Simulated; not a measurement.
Calculated quadrupolar parameters for CsTe2O6

The cell is a Materials Project structure (computed, not necessarily an observed phase), atoms as given.

```
CELL_PARAMETERS angstrom
0.00000 5.21384 5.21384
5.21384 0.00000 5.21384
5.21384 5.21384 0.00000
ATOMIC_POSITIONS crystal
Cs 0.50000 0.50000 0.50000
Cs 0.75000 0.75000 0.75000
Te 0.62500 0.12500 0.12500
Te 0.12500 0.62500 0.12500
Te 0.12500 0.12500 0.62500
Te 0.12500 0.12500 0.12500
O 0.80830 0.19170 0.19170
O 0.19170 0.80830 0.80830
O 0.19170 0.19170 0.80830
O 0.80830 0.80830 0.19170
O 0.19170 0.80830 0.19170
O 0.80830 0.19170 0.80830
O 0.44170 0.05830 0.05830
O 0.05830 0.44170 0.44170
O 0.05830 0.05830 0.44170
O 0.44170 0.44170 0.05830
O 0.05830 0.44170 0.05830
O 0.44170 0.05830 0.44170
```

Sites (sets of like atoms) are named by element and the number of their first atom in this list.

All values are calculated (DFT, PBE, plane waves and PAW, scalar-relativistic, 420 eV cutoff, Γ-centred 5×5×5 k-points, Fermi–Dirac smearing 0.05 eV), not measured.

C_Q = eQV_zz/h, which is 24.18 MHz for Q = 1 b and V_zz = 10²¹ V/m²; η = (V_xx − V_yy)/V_zz. Directions are in the Cartesian axes of the cell vectors above, for the atom listed; none is given where the gradient is under 0.02 or η is above 0.95.

Task: Give the quadrupolar parameters of the distinct sites.

Result: 

```
site  first atom                                      first shell  V_zz (10²¹ V/m²)     η  direction of V_zz (x, y, z)
  Cs           1                              18 O at 3.21–3.74 Å              0.00     –                            –
  Te           3                                    6 O at 1.97 Å             -7.06  0.00              -0.58 0.58 0.58
   O           7  2 Te at 1.97 Å, angle 139°; also 1 Cs at 3.21 Å             15.50  0.30               0.00 0.71 0.71
```

An axis of threefold or higher order runs through Te, so V_zz lies along it and η is zero. Cs sits on a cubic site, where every gradient vanishes. At O V_zz runs parallel to the line that joins its two neighbours (within 1°).

At this cell the PBE pressure is 6 GPa, so with PBE the cell would grow if it were relaxed. The entry's cell may itself be off. The largest force is 0.4 eV/Å, so the atoms aren't at the calculated equilibrium and relaxing them would move these values. Without spin–orbit coupling the gradients at and beside Te can be off by some per cent, at some sites by more. With a gap of 0.14 eV under a smearing of 0.05 eV the band edges are partly filled, so small gradients can hang on the smearing and the k-mesh.

Hardware: 1 thread of Intel Xeon Platinum 8488C (Sapphire Rapids) (x86_64; 2 cores open to the job, memory cap 2.5 GiB, no GPU), a shared host with a load of 0.2 a core. Wall time 18 s, CPU time 18 s, peak memory 0.77 GiB.
